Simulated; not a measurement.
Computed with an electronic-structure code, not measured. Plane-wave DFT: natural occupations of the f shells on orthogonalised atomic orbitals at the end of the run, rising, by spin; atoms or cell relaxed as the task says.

```
cell
1.0
     0.0000    8.1704    0.0000
    -8.1704    0.0000    0.0000
     4.0852   -4.0852    6.9133
Tb Sr Cl F
1 7 8 8
Direct
  0.6493 0.3993 0.7987
  0.1493 0.3993 0.7987
  0.6493 0.8993 0.7987
  0.1493 0.8993 0.7987
  0.6007 0.3507 0.2013
  0.1007 0.3507 0.2013
  0.6007 0.8507 0.2013
  0.1007 0.8507 0.2013
  0.8218 0.5718 0.6436
  0.3218 0.5718 0.6436
  0.8218 0.0718 0.6436
  0.3218 0.0718 0.6436
  0.4282 0.1782 0.3564
  0.9282 0.1782 0.3564
  0.4282 0.6782 0.3564
  0.9282 0.6782 0.3564
  0.7500 0.7500 0.0000
  0.2500 0.7500 0.0000
  0.7500 0.2500 0.0000
  0.2500 0.2500 0.0000
  0.5000 0.5000 0.0000
  0.0000 0.5000 0.0000
  0.5000 0.0000 0.0000
  0.0000 0.0000 0.0000
```

Starting moments (μB): Tb 6; others 0.

- cell charge: 0 e
- spin: collinear
- scf start: searched state
- lower state search: off
- functional: PBEsol
- wave cutoff: 420 eV
- k mesh: 2, 2, 2
- k shift: 0, 0, 0 mesh steps
- gaussian smearing: 0.02 eV
- task: relax atoms

```tsv
hubbard element	hubbard shell	hubbard u eff (eV)
Tb	f	6
```

Results:

```
shell atom  shell element  shell spin  shell occupation 1 (e)  shell occupation 2 (e)  shell occupation 3 (e)  shell occupation 4 (e)  shell occupation 5 (e)  shell occupation 6 (e)  shell occupation 7 (e)
         1             Tb          up                       1                       1                       1                       1                       1                       1                       1
         1             Tb        down                       0                       0                       0                       0                       0                    0.99                    0.99
```

Caveats: open f or d shells may hold a state above the lowest; the supercell is small; a known weakness of the program can leave open 4f or 5f shells on a higher state.

Timing: 5 timed runs behind this needed 3 to 28 s of wall time each (median 7.2 s), on 8 threads of Arm Neoverse V1. Among them: PBEsol single point (24 atoms), 3 s; PBEsol cell relaxation (6 atoms), 7.2 s; PBEsol phonon run, 23 s; PBEsol+U relaxation (24 atoms), 28 s. Launch command: `dft run input.yaml --threads 8 --pin off --max-ram 14336MiB --backend cpu --events-out ev --progress --plain --runs-dir out`. This isn't a like-for-like benchmark. The hosts were shared, and the program was a development build.
